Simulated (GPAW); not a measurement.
## LiO in GPAW: convergence with plane-wave cutoff (eV)

Crystal: LiO.

```
O Li
1.0
     2.53812    0.00000    0.00000
     0.00000    2.53812    0.00000
     0.00000    0.00000    2.53812
O Li
1 1
Direct
  0.01922 0.02385 0.00000
  0.51501 0.48488 0.53013
```

The cell comes from a database or a generator and needn't be the stable form of this composition.

The cell isn't the ideal one: atoms moved at random, drawn with an rms of 0.1 Å.

```yaml
Program: GPAW 26.7.0
Task: convergence study
Functional: LDA
Potentials_or_basis: the program's PAW data sets (release 1.2.1) made for this functional
Cutoff: 300 eV
Basis: pw
k_mesh: 6 × 6 × 6
Occupations: fermi-dirac, width 0.05 eV
Spin: no spin polarisation
```

These are the settings of the first run; the series varies plane-wave cutoff (eV), with any setting tied to it.

Hardware: 1 thread of Arm Neoverse V1, on a shared host.

| plane-wave cutoff (eV) | energy less the tightest run, at zero smearing (meV/atom) | pressure (GPa) | largest force (eV/Å) | SCF cycles | CPU time (s) | peak memory (GiB) |
| --- | --- | --- | --- | --- | --- | --- |
| 300 | 3535.92 | -185.14 | 0.149 | 9 | 8 | 0.12 |
| 350 | 1826.67 | -121.83 | 0.162 | 9 | 8.1 | 0.12 |
| 400 | 926.91 | -78.22 | 0.179 | 9 | 8.4 | 0.12 |
| 500 | 218.71 | -32.45 | 0.150 | 9 | 11 | 0.13 |
| 600 | 43.54 | -16.56 | 0.145 | 9 | 12 | 0.14 |
| 700 | 7.29 | -12.04 | 0.146 | 9 | 12 | 0.15 |
| 800 | 1.22 | -10.96 | 0.146 | 9 | 20 | 0.15 |
| 1000 | 0.44 | -10.81 | 0.145 | 9 | 18 | 0.17 |
| 1200 | 0.00 | -10.81 | 0.145 | 9 | 29 | 0.19 |

Against the tightest run, the energy stays within 1 meV/atom from 1000 on; the pressure stays within 0.1 GPa from 1000 on; the largest force stays within 0.005 eV/Å from 600 on. The tightest run that finished is the yardstick and may itself not be fully converged.

Caveat, for the tightest run too: the k mesh is coarse (spacing up to 0.41 Å⁻¹), so the values aren't converged; an odd number of electrons without spin polarisation forces a metal; a magnetic or distorted state may lie lower.
